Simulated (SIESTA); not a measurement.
TaF3:

```
CELL_PARAMETERS angstrom
3.90120 0.00000 0.00000
0.00000 3.90120 0.00000
0.00000 0.00000 3.90120
ATOMIC_POSITIONS crystal
Ta 0.00000 0.00000 0.00000
F 0.00000 0.00000 0.50000
F 0.00000 0.50000 0.00000
F 0.50000 0.00000 0.00000
```

Base run:

```yaml
Program: SIESTA 5.4.2
Functional: vdW-DF-cx
Potentials_or_basis: PseudoDojo 0.4 standard (PBE files)
Basis: DZP (energy shift 0.003 Ry; two zetas on semicore shells)
Grid_cutoff: 800 Ry
Energy_shift: 0.003 Ry
k_mesh: 7 × 7 × 7
Occupations: fermi-dirac, width 0.05 eV
Spin: no spin polarisation
```

Its results: band gap on the k mesh none (metal or under the smearing width); pressure 25.8 GPa.

Question: After a change of settings the same cell gave: band gap on the k mesh none (metal or under the smearing width); pressure 34.8 GPa. Which change was it?
A. functional from vdW-DF-cx to vdW-DF2
B. functional from vdW-DF-cx to VV10
C. functional from vdW-DF-cx to vdW-DF
D. functional from vdW-DF-cx to PBE

Answer: A.

Caveats: short orbitals over semicore shells can move pressures by several GPa; the potentials were made for another functional, which shifts forces and pressure; the basis of atomic orbitals isn't converged, which shifts pressures, moduli and gaps; the pressure on the cell as given is tens of GPa (some runs).

Not every run made on this cell is shown here.

Timing: 8 timed runs behind this (inputs of 4 atoms) took 43 to 91 s of wall time each (median 76 s), on one thread of Intel Xeon 6975P-C (Granite Rapids) or Intel Xeon Platinum 8488C (Sapphire Rapids). For example: PBE single point, 43 s; VV10 single point, 73 s; vdW-DF single point, 77 s; vdW-DF-cx single point, 86 s; vdW-DF2 single point, 91 s. This isn't a like-for-like benchmark. The hosts were shared with other jobs, which can slow a run.
